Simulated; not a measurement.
C, 2 atoms in the cell. The structure is monoclinic, space group C2/m (No. 12). Conventional cell: a = 4.255 Å, b = 2.457 Å, c = 3.765 Å, α = 90.00°, β = 111.49°, γ = 90.00°. C (site symmetry m) is surrounded by 3 C at 1.42 Å. This is a stacking variant of graphite.

```yaml
Program: an electronic-structure code
Task: band structure
Functional: r2SCAN
Potentials_or_basis: all-electron LAPW, scalar-relativistic
Cutoff: 528 eV (chosen from the basis error)
Basis_error_allowed: 0.001 eV/atom
k_mesh: 13 × 13 × 8
Occupations: fermi-dirac, width 0.05 eV
Spin: no spin polarisation
```

Potentials or basis: all-electron LAPW, scalar-relativistic.

Run with:

```console
$ dft run input.yaml --threads 1 --pin off --max-ram 3072MiB --backend cpu --events-out ev --progress --plain --runs-dir out
```

Hardware: 1 thread of Intel(R) Xeon(R) Processor @ 2.50GHz (Skylake/Cascade Lake), with other jobs on the host.

Problem. Estimate the wall time of this run.

Solution. It took 88 s on 1 thread of Intel(R) Xeon(R) Processor @ 2.50GHz (Skylake/Cascade Lake) (shared host), peak memory 0.63 GiB. Counts: scf iterations 6, plane waves 515, k points 371, bands 10.
